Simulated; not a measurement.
# Ir (Fm-3m): all-electron equation of state, by script

Where is the equilibrium volume of Ir (Fm-3m) with all electrons, and how stiff is it? Aim: an all-electron equation of state, for Ir (Fm-3m), run from a script.

The COD entry's cell or inner coordinates are ideal or old and differ from later refinements, so a difference from it is no clean test against experiment.

Computed with an electronic-structure code, driven from Python. Level of theory: DFT PBEsol, all-electron LAPW.

**Experimental background.**

Iridium (fcc metal, Fm-3m): electronic spectra and dielectric response

Iridium is a face-centred cubic metal held together largely by a broad, partly filled 5d band that crosses the Fermi level, so its low-energy optical response joins free-carrier and interband parts. Reflectivity of a sputtered polycrystalline film on oxidised silicon at room temperature, analysed by Kramers–Kronig transformation and Drude–Lorentz fitting, gives a bound-charge dielectric constant at zero frequency of 48 ± 10 [3]. This excludes the Drude term and corresponds to the interband part of a calculated response. Because the crystal is cubic, the film gives the same optical information as a single crystal [3]. The interband absorption peaks include those at 1.0, 1.9, 3.1 and 4.2 eV; they are assigned to transitions from occupied to empty 5d bands with the help of a calculated density of states [3].

Valence-band photoemission on iridium powder places the d-band centre at −3.99 eV relative to the Fermi level [4]. The spectrum samples occupied states only, so a centre taken over the whole d band would lie higher.

The empty 5d states appear at the L₃ edge. The fitted white-line maximum of a powder at room temperature is at 11218.1 ± 0.1 eV [1], while the first derivative for a metal foil gives a threshold of 11215.8 eV [2]. The two mark different points of the edge and need not coincide.

For the metallic component of the 4f₇/₂ and 4f₅/₂ core levels, photoemission gives about 61.0 and 64.0 eV in an anodised Ir(Ni) film on glassy carbon [5], and 60.8 and 63.8 eV in a partly oxidised film grown by atomic layer deposition on NiO/Ni/ZrO₂/n-Si [6]. The spin-orbit splitting is 3.0 eV in both.

Sources

[1] "Spin-Orbit Coupling in Iridium-Based 5d Compounds Probed by X-ray Absorption Spectroscopy" (2012, arXiv:1205.6540)
[2] "Iridium Single Atoms to Nanoparticles: Nurturing the Local Synergy with Cobalt‐Oxide Supported Palladium Nanoparticles for Oxygen Reduction Reaction" (2024, doi:10.1002/advs.202404076)
[3] "Dielectric constants of Ir, Ru, Pt, and IrO2: Contributions from bound charges" (2006, arXiv:cond-mat/0607027)
[4] "Sub-10-nm-sized Au@AuxIr1−x metal-core/alloy-shell nanoparticles as highly durable catalysts for acidic water splitting" (2024, doi:10.1093/nsr/nwae056)
[5] "Oxygen Evolution Reaction at IrO2/Ir(Ni) Film Electrodes Prepared by Galvanic Replacement and Anodization: Effect of Precursor Ni Film Thickness" (2019, doi:10.3390/molecules24112095)
[6] "Atomically dispersed iridium catalysts on silicon photoanode for efficient photoelectrochemical water splitting" (2023, doi:10.1038/s41467-023-36335-0)

This is context; the session makes no direct comparison.

**1. The system**

The structure is cubic, space group Fm-3m (No. 225). The conventional cell has a = 3.831 Å, b = 3.831 Å, c = 3.831 Å, α = 90.00°, β = 90.00°, γ = 90.00°. Ir (site symmetry m-3m) is surrounded by 12 Ir at 2.71 Å.

The script holds or builds the structure itself.

**2. The script**

Input file eos_lapw_ir.py:

```python
'''All-electron equation of state of Ir.'''

import dft as az
from ase.eos import EquationOfState
from ase.units import GPa
import numpy as np

VECTORS = np.array([
    [0.0, 1.9156, 1.9156],
    [1.9156, 0.0, 1.9156],
    [1.9156, 1.9156, 0.0],
])
SITES = [
    ('Ir', (0.0, 0.0, 0.0)),
]


def crystal_on(cell):
    crystal = az.Crystal(lattice=az.Lattice.of(cell))
    for symbol, position in SITES:
        crystal = crystal.atom(symbol, position)
    return crystal


def main() -> None:
    volumes, energies = [], []
    for scale in np.linspace(0.92, 1.08, 5):
        cell = VECTORS * scale ** (1 / 3)
        setup = (
            crystal_on(cell).calculation()
            .occupations('Gaussian')
            .functional('PBEsol')
            .kpoints(15, 15, 15)
            .pseudopotentials('all_electron', lapw=True)
        )
        r = setup.run(threads=1).report
        volumes.append(abs(np.linalg.det(cell)) / len(SITES))
        energies.append(r['free_energy_ev'] / len(SITES))
        print(f'{scale:.3f} {volumes[-1]:9.4f} A^3/atom {energies[-1]:16.5f} eV/atom  (estimated basis error {1000 * r["lapw_basis_errors"]["total_ev_per_atom"]:.2f} meV/atom)')
    v0, e0, bulk = EquationOfState(volumes, energies, eos='birchmurnaghan').fit()
    print(f'V0 = {v0:.4f} A^3/atom, B0 = {bulk / GPa:.1f} GPa')


if __name__ == '__main__':
    main()
```

**3. What the engine is handed**

The engine receives this input (first run):

```yaml
crystal:
  lattice:
    - [0.0, 1.8630911555048406, 1.8630911555048406]
    - [1.8630911555048406, 0.0, 1.8630911555048406]
    - [1.8630911555048406, 1.8630911555048406, 0.0]
  atoms:
    - { symbol: Ir, position: [0.0, 0.0, 0.0] }
kpoints:
  mp_grid:
    grid: [15, 15, 15]
hamiltonian:
  xc: pbesol
  pseudopotentials:
    kind: all_electron
    lapw: {}
scf:
  occupations:
    method: gaussian
```

**4. The run**

Started as:

```sh
> python eos_lapw_ir.py
```

The log of the run:

```text
0.920   12.9340 A^3/atom    -484889.60969 eV/atom  (estimated basis error 0.06 meV/atom)
0.960   13.4963 A^3/atom    -484889.70656 eV/atom  (estimated basis error 0.06 meV/atom)
1.000   14.0587 A^3/atom    -484889.73439 eV/atom  (estimated basis error 0.06 meV/atom)
1.040   14.6210 A^3/atom    -484889.70793 eV/atom  (estimated basis error 0.06 meV/atom)
1.080   15.1834 A^3/atom    -484889.63893 eV/atom  (estimated basis error 0.06 meV/atom)
V0 = 14.0433 A^3/atom, B0 = 386.8 GPa
```

It took 53 s on 1 thread of Intel Xeon 6975P-C (Granite Rapids), shared host; peak memory 0.48 GiB.

**5. What changed from run to run**

The engine's inputs for some of the other runs:

Run 2, against run 1:

```diff
@@ -3,3 +3,3 @@
-    - [0.0, 1.8630911555048406, 1.8630911555048406]
-    - [1.8630911555048406, 0.0, 1.8630911555048406]
-    - [1.8630911555048406, 1.8630911555048406, 0.0]
+    - [0.0, 1.8897103398349795, 1.8897103398349795]
+    - [1.8897103398349795, 0.0, 1.8897103398349795]
+    - [1.8897103398349795, 1.8897103398349795, 0.0]
```

Run 4, against run 1:

```diff
@@ -3,3 +3,3 @@
-    - [0.0, 1.8630911555048406, 1.8630911555048406]
-    - [1.8630911555048406, 0.0, 1.8630911555048406]
-    - [1.8630911555048406, 1.8630911555048406, 0.0]
+    - [0.0, 1.9408081539579314, 1.9408081539579314]
+    - [1.9408081539579314, 0.0, 1.9408081539579314]
+    - [1.9408081539579314, 1.9408081539579314, 0.0]
```

Run 5, against run 1:

```diff
@@ -3,3 +3,3 @@
-    - [0.0, 1.8630911555048406, 1.8630911555048406]
-    - [1.8630911555048406, 0.0, 1.8630911555048406]
-    - [1.8630911555048406, 1.8630911555048406, 0.0]
+    - [0.0, 1.9653779540723284, 1.9653779540723284]
+    - [1.9653779540723284, 0.0, 1.9653779540723284]
+    - [1.9653779540723284, 1.9653779540723284, 0.0]
```

**6. Run by run**

The 5 runs, in the order started:

| run | volume (Å³/atom) | energy from run 3 (meV/atom) | SCF cycles | CPU time (s) |
| --- | --- | --- | --- | --- |
| 1 | 12.934 | 124.70 | 8 | 11 |
| 2 | 13.496 | 27.83 | 8 | 11 |
| 3 | 14.059 | 0.00 | 8 | 11 |
| 4 | 14.621 | 26.45 | 8 | 9.9 |
| 5 | 15.183 | 95.46 | 8 | 8.9 |

Energies are free energies F = E - TS of the smeared occupations. 

**7. Outcome**

| quantity | value |
| --- | --- |
| runs compared | 5 |
| range of energy | 124.70 meV/atom |
| lowest point, volume (Å³/atom) | 14.059 |
| equilibrium volume (fit) | 14.04 Å³/atom |
| bulk modulus (fit) | 387 GPa |

In words: A third-order Birch-Murnaghan fit through the 5 points has its minimum at 14.04 Å³ an atom, 0.1 % below the typed cell, with a bulk modulus of 387 GPa and dB/dP = 5.0. From that minimum the energy rises by 124.7 meV an atom on the compressed side and 95.5 meV on the expanded side. Reading the output:
- All-electron totals depend on functional, relativistic treatment and basis; only differences at equal settings carry meaning.
- Spin is left out of this run.
- Of the deposited cell: the entry's cell lengths or inner coordinates differ somewhat from later room-temperature determinations.
- Spin-orbit coupling, which matters for elements this heavy, is left out.
